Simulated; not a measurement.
**Band structure of SbPd**

```
Sb Pd
1.0
     4.07000    0.00000    0.00000
    -2.03500    3.52472    0.00000
     0.00000    0.00000    5.58200
Sb Pd
2 2
Cartesian
  0.0000 2.3498 1.3955
  2.0350 1.1749 4.1865
  0.0000 0.0000 0.0000
  0.0000 0.0000 2.7910
```

Atoms are numbered in the order listed.

The cell comes from COD entry 9008907, which wasn't checked; take it as a given geometry. It is an old determination, and later ones may differ.

Spin polarisation is left out, and whether a magnetic state lies lower isn't shown here.

No spin–orbit coupling, which matters for the heavy atoms here.

These are results of DFT, PBE, all-electron LAPW, scalar-relativistic, not measurements.

Numerical set-up: a Γ-centred 9×9×6 k mesh, Fermi–Dirac smearing of 0.05 eV, basis error target 1 meV/atom, no spin polarisation.

Points in fractions of the reciprocal vectors of this cell: Γ (0, 0, 0), M (0.5, 0, 0), K (0.333, 0.333, 0), A (0, 0, 0.5), L (0.5, 0, 0.5), H (0.333, 0.333, 0.5). The path joins them by straight lines in the order Γ–M–K–Γ–A–L–H–A–L; legs that retrace an earlier one aren't tabulated. Energies are in eV from the Fermi level.

**Question.** Is there a gap?

**Answer.** none: bands cross the Fermi level, a metal.

**Question.** List the levels between -5 and 5 eV at the symmetry points.

**Answer.** 
Γ: -4.82, -3.94 (×2), -3.42 (×2), -2.39 (×2), -0.11, 0.61 (×2), 2.69, 3.17, 3.21 (×2)
M: -4.71, -4.66, -3.28, -3.08, -3.04, -3.03, -2.90, -2.54, -2.37, -2.32, -2.31, -0.68, 1.59, 4.06, 4.46, 4.97
K: -4.15 (×2), -3.94, -3.02 (×2), -2.45 (×2), -2.30, -1.86, -0.51 (×2), 0.60 (×2), 3.43
A: -4.48 (×4), -4.13 (×2), -3.35 (×4), -0.49 (×2), 2.34 (×4)
L: -4.41 (×2), -3.93 (×2), -3.14 (×2), -3.06 (×2), -2.73 (×2), 0.47 (×2), 1.90 (×2), 4.58 (×2)
H: -4.56 (×2), -4.25 (×2), -3.24 (×2), -3.19 (×2), -2.21 (×2), -1.78 (×2), 3.86 (×2)

Time and hardware: the run behind this (4 atoms in its input) took 78 s of wall time on one thread of Intel Xeon 6975P-C (Granite Rapids), with a peak memory of 0.75 GiB. Launch command: `dft run input.yaml --threads 1 --pin off --max-ram 4096MiB --backend cpu --events-out ev --progress --plain --runs-dir out`. The host was shared, so the time is rough. The program was a development build.
